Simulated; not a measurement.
**Band structure of Ca**

```
Ca
1.0
     3.98000    0.00000    0.00000
    -1.99000    3.44678    0.00000
     0.00000    0.00000    6.52000
Ca
2
Direct
  0.33333 0.66667 0.25000
  0.66667 0.33333 0.75000
```

Atoms are numbered in the order listed.

Conventional cell: a = 3.980 Å, b = 3.980 Å, c = 6.520 Å, α = 90.00°, β = 90.00°, γ = 120.00°. Ca (atom 1) is surrounded by 12 Ca at 3.98 to 3.99 Å.

The cell comes from COD entry 9008489, which wasn't checked; take it as a given geometry. It was measured hot, at 723 K.

The calculation used an electronic-structure code, DFT, r2SCAN, all-electron LAPW, scalar-relativistic.

The runs use a Γ-centred 10×10×5 k mesh, Fermi–Dirac smearing of 0.08 eV, basis error target 0.25 meV/atom, no spin polarisation.

Points in fractions of the reciprocal vectors of this cell: Γ (0, 0, 0), M (0.5, 0, 0), K (0.333, 0.333, 0), A (0, 0, 0.5), L (0.5, 0, 0.5), H (0.333, 0.333, 0.5). The path joins them by straight lines in the order Γ–M–K–Γ–A–L–H–A–L; legs that retrace an earlier one aren't tabulated. Energies are in eV from the Fermi level.

(1) Metal or insulator at this level of theory?

(2) Tabulate bands 7 to 12, counted from the lowest band of the run, along the path.

Answers

(1) No gap opens: metallic or semimetallic.

(2) 
```tsv
k (1/Å)	point	band 7	band 8	band 9	band 10	band 11	band 12
0.00	Γ	-24.02	-24.01	-4.25	-1.00	-0.40	2.53
0.18		-24.02	-24.02	-4.10	-0.85	-0.37	2.20
0.36		-24.03	-24.02	-3.65	-0.44	-0.26	1.64
0.55		-24.03	-24.03	-2.94	-0.07	0.08	0.92
0.73		-24.04	-24.04	-2.03	0.02	0.18	0.45
0.91	M	-24.04	-24.04	-1.15	-0.84	0.32	0.52
1.02		-24.04	-24.04	-1.11	-0.81	0.35	0.51
1.12		-24.05	-24.04	-0.98	-0.74	0.42	0.49
1.23		-24.06	-24.05	-0.78	-0.62	0.39	0.53
1.33		-24.07	-24.05	-0.53	-0.46	0.14	0.66
1.44	K	-24.06	-24.06	-0.28	-0.26	-0.26	0.72
1.65		-24.06	-24.04	-1.39	0.20	0.24	0.46
1.86		-24.05	-24.03	-2.53	0.07	0.28	0.79
2.07		-24.03	-24.02	-3.45	-0.28	-0.20	1.48
2.28		-24.02	-24.02	-4.05	-0.80	-0.36	2.13
2.49	Γ	-24.02	-24.01	-4.25	-1.00	-0.40	2.53
2.59		-24.02	-24.02	-4.21	-1.32	-0.10	2.49
2.68		-24.02	-24.02	-4.08	-1.82	0.35	2.36
2.78		-24.03	-24.03	-3.87	-2.32	0.79	2.15
2.88		-24.03	-24.03	-3.58	-2.80	1.19	1.88
2.97	A	-24.03	-24.03	-3.22	-3.22	1.56	1.56
3.15		-24.03	-24.03	-3.08	-3.08	1.56	1.56
3.34		-24.04	-24.04	-2.66	-2.66	1.49	1.49
3.52		-24.04	-24.04	-2.02	-2.02	1.12	1.12
3.70		-24.05	-24.05	-1.25	-1.25	0.51	0.51
3.88	L	-24.05	-24.05	-0.64	-0.64	-0.03	-0.03
3.99		-24.04	-24.04	-0.59	-0.59	-0.02	-0.02
4.09		-24.04	-24.04	-0.46	-0.46	0.02	0.02
4.20		-24.04	-24.04	-0.25	-0.25	0.09	0.09
4.30		-24.04	-24.04	-0.01	-0.01	0.21	0.21
4.41	H	-24.04	-24.04	0.14	0.14	0.33	0.33
4.62		-24.04	-24.04	-0.66	-0.66	0.58	0.58
4.83		-24.04	-24.04	-1.66	-1.66	1.03	1.03
5.04		-24.04	-24.04	-2.49	-2.49	1.44	1.44
5.25		-24.03	-24.03	-3.03	-3.03	1.55	1.55
5.46	A	-24.03	-24.03	-3.22	-3.22	1.56	1.56
```

Cost: the run behind this (2 atoms in its input) needed 6.4 s of wall time on one thread (processor not recorded). The program was a development build.
